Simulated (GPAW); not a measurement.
# LaBi (Fm-3m) in GPAW: notebook, part 2 of 4

GPAW 26.7.0. Earlier steps stand in the parts before.

## (3) Band structure, TASK, spin-orbit coupling, no magnetisation

Contents of run.py:

```python
import numpy as np
from ase import Atoms
from ase.dft.bandgap import bandgap
from ase.io import write
from ase.units import GPa
from gpaw import GPAW, PW
from gpaw.spinorbit import soc_eigenstates

atoms = Atoms(['Bi', 'La'],
              cell=[[0.0, 3.2825, 3.2825],
                    [3.2825, 0.0, 3.2825],
                    [3.2825, 3.2825, 0.0]],
              scaled_positions=[[0.5, 0.5, 0.5],
                                [0.0, 0.0, 0.0]],
              pbc=True)

calc = GPAW(mode=PW(800),
            xc='MGGA_X_TASK+LDA_C_PW',
            kpts={'size': (6, 6, 6), 'gamma': True},
            occupations={'name': 'fermi-dirac', 'width': 0.05},
            nbands=27,
            convergence={'density': 1e-05, 'energy': 1e-05},
            maxiter=150,
            txt='gpaw.txt')
atoms.calc = calc
energy = atoms.get_potential_energy()
forces = atoms.get_forces()
stress = atoms.get_stress()
calc.write('gs.gpw')
write('result.traj', atoms)
print(f'Energy: {energy:.6f} eV')
print('Forces (eV/A):')
print(forces.round(4))
print('Stress (GPa):', (stress / GPa).round(3))
print('Fermi level:', round(calc.get_fermi_level(), 4), 'eV')
print(f'Gap: {bandgap(calc)[0]:.4f} eV, direct: {bandgap(calc, direct=True)[0]:.4f} eV')

path = atoms.cell.bandpath('GXWKGLUWLK,UX', npoints=60, eps=1e-4)
bs_calc = calc.fixed_density(kpts=path, symmetry='off', nbands=43,
                             convergence={'bands': 'CBM+6.0', 'eigenstates': 1e-6}, txt='bands.txt')
bs = bs_calc.band_structure()
bs.write('bs.json')
print(f'Gap on the path: {bandgap(bs_calc)[0]:.4f} eV')

soc = soc_eigenstates(bs_calc, theta=54.7, phi=45, ignore_xc_potential=True)
np.savetxt('soc_bands.dat', soc.eigenvalues(), fmt='%.4f')
mesh = soc_eigenstates('gs.gpw', theta=54.7, phi=45, ignore_xc_potential=True)
np.savetxt('soc_mesh.dat', mesh.eigenvalues(), fmt='%.4f')
print('Fermi level with spin-orbit coupling:', round(mesh.fermi_level, 4), 'eV')
```

Potentials or basis: GPAW PAW data sets (gpaw-data 1.2.1), pw.

The run is started by

```console
$ OMP_NUM_THREADS=1 python run.py
```

gpaw.txt:

```text
__  _  _
 | _ |_)|_||  |
 |__||  | ||/\| - 26.7.0

Input parameters:
  mode=PW(ecut=800.0),
  convergence={'density': 1e-05, 'energy': 1e-05},
  kpts=MonkhorstPack(size=(6, 6, 6), gamma=True),
  maxiter=150,
  nbands=27,
  occupations=Occupations(name='fermi-dirac', width=0.05),
  xc=XC(name='MGGA_X_TASK+LDA_C_PW')

Diagonalizing LCAO Hamiltonian
Converting LCAO to pw mode

                 Bi

       La

Atoms  # Å, Bohr magnetons
|   | symbol |        x |        y |        z |    initial magnetic moments |
|---|--------|----------|----------|----------|-----------------------------|
| 0 |     Bi | 3.282500 | 3.282500 | 3.282500 | ( 0.0000,  0.0000,  0.0000) |
| 1 |     La | 0.000000 | 0.000000 | 0.000000 | ( 0.0000,  0.0000,  0.0000) |

Unit cell  # Å
| periodic |        x |        y |        z |  lengths |    angles |
|----------|----------|----------|----------|----------|-----------|
|      yes | 0.000000 | 3.282500 | 3.282500 | 4.642156 | 60.000000 |
|      yes | 3.282500 | 0.000000 | 3.282500 | 4.642156 | 60.000000 |
|      yes | 3.282500 | 3.282500 | 0.000000 | 4.642156 | 60.000000 |

Number of symmetries: 48
Symmetry operations  # r_c * U_cc + t_c -> r_c
|    | kind |            matrix            |
|----|------|------------------------------|
|  0 |  σ   |  1, 0, 0,  1, 0,-1,  1,-1, 0 |
|  1 |  C2  |  1, 0, 0,  1,-1, 0,  1, 0,-1 |
|  2 |  E   |  1, 0, 0,  0, 1, 0,  0, 0, 1 |
|  3 |  σ   |  1, 0, 0,  0, 0, 1,  0, 1, 0 |
|  4 |  C4  |  1, 0,-1,  1, 0, 0,  1,-1, 0 |
|  5 |  S6  |  1, 0,-1,  1,-1, 0,  1, 0, 0 |
|  6 |  σ   |  1, 0,-1,  0, 1,-1,  0, 0,-1 |
|  7 |  C3  |  1, 0,-1,  0, 0,-1,  0, 1,-1 |
|  8 |  S6  |  1,-1, 0,  1, 0, 0,  1, 0,-1 |
|  9 |  C4  |  1,-1, 0,  1, 0,-1,  1, 0, 0 |
| 10 |  C3  |  1,-1, 0,  0,-1, 1,  0,-1, 0 |
| 11 |  σ   |  1,-1, 0,  0,-1, 0,  0,-1, 1 |
| 12 |  σ   |  0, 1, 0,  1, 0, 0,  0, 0, 1 |
| 13 |  C4  |  0, 1, 0,  0, 1,-1, -1, 1, 0 |
| 14 |  C3  |  0, 1, 0,  0, 0, 1,  1, 0, 0 |
| 15 |  S6  |  0, 1, 0, -1, 1, 0,  0, 1,-1 |
| 16 |  C2  |  0, 1,-1,  1, 0,-1,  0, 0,-1 |
| 17 |  σ   |  0, 1,-1,  0, 1, 0, -1, 1, 0 |
| 18 |  S4  |  0, 1,-1,  0, 0,-1,  1, 0,-1 |
| 19 |  C4  |  0, 1,-1, -1, 1, 0,  0, 1, 0 |
| 20 |  C3  |  0, 0, 1,  1, 0, 0,  0, 1, 0 |
| 21 |  σ   |  0, 0, 1,  0, 1, 0,  1, 0, 0 |
| 22 |  S6  |  0, 0, 1,  0,-1, 1, -1, 0, 1 |
| 23 |  C4  |  0, 0, 1, -1, 0, 1,  0,-1, 1 |
| 24 |  S4  |  0, 0,-1,  1, 0,-1,  0, 1,-1 |
| 25 |  C3  |  0, 0,-1,  0, 1,-1,  1, 0,-1 |
| 26 |  C2  |  0, 0,-1,  0,-1, 0, -1, 0, 0 |
| 27 |  S6  |  0, 0,-1, -1, 0, 0,  0,-1, 0 |
| 28 |  S4  |  0,-1, 1,  1,-1, 0,  0,-1, 0 |
| 29 |  C4  |  0,-1, 1,  0, 0, 1, -1, 0, 1 |
| 30 |  C2  |  0,-1, 1,  0,-1, 0,  1,-1, 0 |
| 31 |  σ   |  0,-1, 1, -1, 0, 1,  0, 0, 1 |
| 32 |  C3  |  0,-1, 0,  1,-1, 0,  0,-1, 1 |
| 33 |  S6  |  0,-1, 0,  0, 0,-1, -1, 0, 0 |
| 34 |  S4  |  0,-1, 0,  0,-1, 1,  1,-1, 0 |
| 35 |  C2  |  0,-1, 0, -1, 0, 0,  0, 0,-1 |
| 36 |  C2  | -1, 1, 0,  0, 1, 0,  0, 1,-1 |
| 37 |  S6  | -1, 1, 0,  0, 1,-1,  0, 1, 0 |
| 38 |  S4  | -1, 1, 0, -1, 0, 1, -1, 0, 0 |
| 39 |  C3  | -1, 1, 0, -1, 0, 0, -1, 0, 1 |
| 40 |  S6  | -1, 0, 1,  0, 0, 1,  0,-1, 1 |
| 41 |  C2  | -1, 0, 1,  0,-1, 1,  0, 0, 1 |
| 42 |  C3  | -1, 0, 1, -1, 1, 0, -1, 0, 0 |
| 43 |  S4  | -1, 0, 1, -1, 0, 0, -1, 1, 0 |
| 44 |  C2  | -1, 0, 0,  0, 0,-1,  0,-1, 0 |
| 45 |  i   | -1, 0, 0,  0,-1, 0,  0, 0,-1 |
| 46 |  σ   | -1, 0, 0, -1, 1, 0, -1, 0, 1 |
| 47 |  C2  | -1, 0, 0, -1, 0, 1, -1, 1, 0 |

BZ-sampling:
  Number of BZ points: 216
  Number of IBZ points: 16

  Monkhorst-Pack size: [6, 6, 6]
  Monkhorst-Pack shift: [0.08333333333333333, 0.08333333333333333, 0.08333333333333333]

K-points  # in reciprocal-cell coordinates
|     |                                coordinates |     weight |
|-----|--------------------------------------------|------------|
|   0 | (  0.00000000,   0.00000000,   0.00000000) | 0.00462963 |
|   1 | (  0.16666667,   0.16666667,   0.00000000) | 0.02777778 |
|   2 | (  0.16666667,   0.16666667,   0.16666667) | 0.03703704 |
|   3 | (  0.33333333,   0.16666667,   0.16666667) | 0.05555556 |
|   4 | (  0.33333333,   0.33333333,  -0.33333333) | 0.05555556 |
|   5 | (  0.33333333,   0.33333333,   0.00000000) | 0.02777778 |
|   6 | (  0.33333333,   0.33333333,   0.16666667) | 0.11111111 |
|   7 | (  0.33333333,   0.33333333,   0.33333333) | 0.03703704 |
|   8 | (  0.50000000,   0.33333333,  -0.33333333) | 0.11111111 |
|   9 | (  0.50000000,   0.33333333,  -0.16666667) | 0.05555556 |
| ... |                                            |            |
|  15 | (  0.50000000,   0.50000000,   0.50000000) | 0.01851852 |

Plane wave coefficients: 3695
Cutoff: 800.0 eV

Spin-components: 1 (collinear spins)
Bands:           27
Projectors:      14
Spin-degeneracy: 2
Datatype:        complex128

Parallelization:
  kpt:    1
  domain: 1
  band:   1

Density:
  Valence electrons: 26.0
  Components: 1
  Grid points: [32 32 32]
  Charge: 0.0  # |e|

Potential:
  Grid points: [32 32 32]

species:
  Bi:
    name:    Bismuth
    Z:       83.0
    valence: 15
    core:    68
    charge:  0.0  # [|e|]
    compensation charges:
      type: gauss
      rc: 0.38  # [Å]
      lmax: 2
    cutoffs:
      filter: 2.23  # [Å]
      core: 2.33  # [Å]
    projectors
    | kind |    occ | energy [eV] | rcut [Å] |
    |------|--------|-------------|----------|
    |   6s |  2.000 |     -14.385 |    1.286 |
    |   6p |  3.000 |      -4.580 |    1.275 |
    |   5d | 10.000 |     -27.119 |    1.349 |
    |    s |        |      12.827 |    1.286 |
    |    p |        |      22.631 |    1.275 |
    |    d |        |       0.093 |    1.349 |

    Using partial waves for Bi as LCAO basis

  La:
    name:    Lanthanum
    Z:       57.0
    valence: 11
    core:    46
    charge:  0.0  # [|e|]
    compensation charges:
      type: gauss
      rc: 0.35  # [Å]
      lmax: 2
    cutoffs:
      filter: 1.17  # [Å]
      core: 2.19  # [Å]
    projectors
    | kind |    occ | energy [eV] | rcut [Å] |
    |------|--------|-------------|----------|
    |   5s |  2.000 |     -38.923 |    1.164 |
    |   6s |  2.000 |      -3.679 |    1.164 |
    |   5p |  6.000 |     -22.400 |    1.164 |
    |   6p |  0.000 |      -1.352 |    1.164 |
    |   5d |  1.000 |      -3.090 |    1.164 |
    |   4f |  0.000 |      -4.340 |    1.164 |
    |    d |        |      24.122 |    1.164 |
    |    f |        |      22.872 |    1.164 |

    Using partial waves for La as LCAO basis

Reference energy: -815961.505674  # eV

eigensolver:
  PPCG
  Converge bands: occupied
  niter=2

density mixing:
  MSR1-Mixer
  Pratt-step length: 0.05
  Maximum mixing coefficient: 0.75
  Old densities: 10
  SVD Regularization: 0.005
  Good broyden scale: 1.0
  Trust region scale: 1.0
  Backstep threshold: 4.0
  History deletion threshold: 6.0
  Fourier metric: weight=20.0, sigma=0.015

occupation numbers:
  Fermi-Dirac:
    width: 0.0500  # eV

poisson solver:
  ecut: 6400.0  # eV

xc functional:
  name: MGGA_X_TASK+LDA_C_PW with 2 nearest neighbor stencil

convergence criteria:
- Maximum integral of absolute [dens]ity change: 1e-05 electrons / valence electron
- Maximum [total energy] change in last 3 cyles: 1e-05 eV / valence electron
- Maximum integral of absolute [eigenst]ate change: 4e-08 eV^2 / valence electron
maximum number of iterations: 150

SCF iterations
|iter     | |      energy | eigst |  dens |
|---------|-|-------------|-------|-------|
|iter:   1| |   68.204964 | -0.03 |       |
|iter:   2| |   88.812443 | -0.99 | -1.36 |
|iter:   3| |   88.834375 | -1.19 | -1.23 |
|iter:   4| |   88.696441 | -2.07 | -1.51 |
|iter:   5| |   88.827227 | -1.95 | -1.52 |
|iter:   6| |   88.780242 | -2.28 | -1.90 |
|iter:   7| |   88.782858 | -3.22 | -1.91 |
|iter:   8| |   88.780269 | -3.28 | -2.13 |
|iter:   9| |   88.780157 | -4.71 | -2.47 |
|iter:  10| |   88.780217c| -4.99 | -2.53 |
|iter:  11| |   88.780370c| -5.34 | -2.66 |
|iter:  12| |   88.780516 | -4.87 | -2.82 |
|iter:  13| |   88.780497c| -5.43 | -3.49 |
|iter:  14| |   88.780494c| -5.87 | -4.28 |
|iter:  15| |   88.780494c| -6.96 | -4.85 |
|iter:  16| |   88.780494c| -7.93c| -5.33c|

Converged in 16 steps
Energy contributions relative to reference atoms: (reference = -815961.505674)

Energy contributions:
  Kinetic:          33.536384
  Coulomb:         -28.780589
  Zero:             -1.568079
  External:          0.000000
  Xc:               85.593337
  Entropy:          -0.001118
  Spinorbit:         0.000000
  ----------------------------
  Free energy:      88.779935
  Extrapolated:     88.780494

dipole moment: (-41.908950, -41.908950, -41.908950)  # |e|*Ang

Fermi level: 8.172
Eigenvalues  # (at kpt = [0.000, 0.000, 0.000])
| band index |      eig [eV] | occ [0-2] |
|------------|---------------|-----------|
|          0 |       -27.443 |     2.000 |
|        ... |               |           |
|          5 |       -14.966 |     2.000 |
|          6 |       -10.044 |     2.000 |
|          7 |       -10.044 |     2.000 |
|          8 |       -10.044 |     2.000 |
|          9 |        -3.760 |     2.000 |
|         10 |         8.080 |     1.728 |
|         11 |         8.080 |     1.728 |
|         12 |         8.080 |     1.728 |
|         13 |         9.871 |     0.000 |
|         14 |         9.871 |     0.000 |
|         15 |         9.871 |     0.000 |
|         16 |        10.371 |     0.000 |
|         17 |        10.471 |     0.000 |
|         18 |        10.471 |     0.000 |
|         19 |        10.701 |     0.000 |
|         20 |        10.701 |     0.000 |
|        ... |               |           |
|         26 |        15.955 |     0.000 |

Gap: 0.185 eV
Transition (v -> c):
  (s=0, k=0, n=12, [0.00, 0.00, 0.00]) -> (s=0, k=12, n=13, [0.50, 0.50, 0.00])
Direct/indirect transitions are different
Direct gap: 0.825 eV
Transition at: (s=0, k=12, n=12, [0.50, 0.50, 0.00])

Forces  # eV/Ang
|        x |        y |        z |
|----------|----------|----------|
| -0.00000 |  0.00000 |  0.00000 |  # Bi   0
|  0.00000 | -0.00000 | -0.00000 |  # La   1

Stress tensor  # eV/Ang^3
|         x |         y |         z |
|-----------|-----------|-----------|
| -0.050514 | -0.000000 |  0.000000 |
| -0.000000 | -0.050514 |  0.000000 |
|  0.000000 |  0.000000 | -0.050514 |

# Writing to gs.gpw (mode='')
```

Run time: 3.3 min. Hardware: 1 thread of INTEL XEON PLATINUM 8581C at 2.30GHz (Emerald Rapids), shared host; peak memory 1.4 GiB.

Results:

| Item | Value |
| --- | --- |
| Free energy | 88.7799 eV |
| Pressure | 8.1 GPa |
| Band gap along the path | none (metal or under the smearing width) |

Levels at the corners of the path, in eV from the Fermi level:
| point | band 23 | band 24 | band 25 | band 26 | band 27 | band 28 | band 29 | band 30 |
| --- | --- | --- | --- | --- | --- | --- | --- | --- |
| Γ | 0.36 | 0.36 | 0.36 | 0.36 | 1.43 | 1.43 | 1.43 | 1.43 |
| X | -1.34 | -1.34 | -0.21 | -0.21 | -0.12 | -0.12 | 2.01 | 2.01 |
| W | -1.80 | -1.80 | -1.75 | -1.75 | 1.72 | 1.72 | 1.77 | 1.77 |
| K | -2.00 | -2.00 | -1.40 | -1.40 | 1.16 | 1.16 | 1.99 | 1.99 |
| Γ | 0.36 | 0.36 | 0.36 | 0.36 | 1.43 | 1.43 | 1.43 | 1.43 |
| L | -2.71 | -2.71 | -1.89 | -1.89 | 1.87 | 1.87 | 1.99 | 1.99 |
| U | -2.00 | -2.00 | -1.40 | -1.40 | 1.16 | 1.16 | 1.99 | 1.99 |
| W | -1.80 | -1.80 | -1.75 | -1.75 | 1.72 | 1.72 | 1.77 | 1.77 |
| L | -2.71 | -2.71 | -1.89 | -1.89 | 1.87 | 1.87 | 1.99 | 1.99 |
| K | -2.00 | -2.00 | -1.40 | -1.40 | 1.16 | 1.16 | 1.99 | 1.99 |
| U | -2.00 | -2.00 | -1.40 | -1.40 | 1.16 | 1.16 | 1.99 | 1.99 |
| X | -1.34 | -1.34 | -0.21 | -0.21 | -0.12 | -0.12 | 2.01 | 2.01 |

Caveat: one-centre terms of the f shell are cut off; spin-orbit coupling was added after a scalar SCF, so levels and gaps hold it while energy, forces, pressure and moments don't; this program's spin-orbit splittings come out too wide for heavy elements; the PAW data sets were made with another functional, which shifts forces and pressure a little.

(Continued in part 3 of 4.)
